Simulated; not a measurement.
CuPt:

```
Pt Cu
1.0
     1.36230    0.78652    4.24445
    -1.36230    0.78652    4.24445
     0.00000   -1.57305    4.24445
Pt Cu
1 1
Direct
  0.50000 0.50000 0.50000
  0.00000 0.00000 0.00000
```

The cell comes from a database or a generator and needn't be the stable form of this composition.

Program: an electronic-structure code. Alike in all runs: task band structure; no spin polarisation; cell as given; k mesh 11 × 11 × 11; smearing fermi-dirac 0.05 eV; basis error allowed 0.001 eV/atom.

Problem. Order these runs on this cell by their pressure, lowest first.
A. level LDA; potentials or basis all-electron LAPW, scalar-relativistic; cutoff (eV) 288
B. level PBEsol; potentials or basis all-electron LAPW, inner shells corrected to Dirac's equation; cutoff (eV) 288
C. level PBEsol; potentials or basis all-electron LAPW, non-relativistic; cutoff (eV) 287

Solution. A (-9.6 GPa), B (-3.8 GPa), C (17.1 GPa).

Caveats: relativity is left out, which matters for the heavier elements (some runs).

Not every run made on this cell is shown here.

Wall-clock times with 2 atoms in the input: PBEsol band structure (2 runs), 61 to 63 s each on one thread of Arm Neoverse V2; LDA band structure, 62 s on one thread of Intel Xeon at 2.7 GHz. Each time covers all that its run computed. The hosts were shared, so the times are rough. The program was a development build.
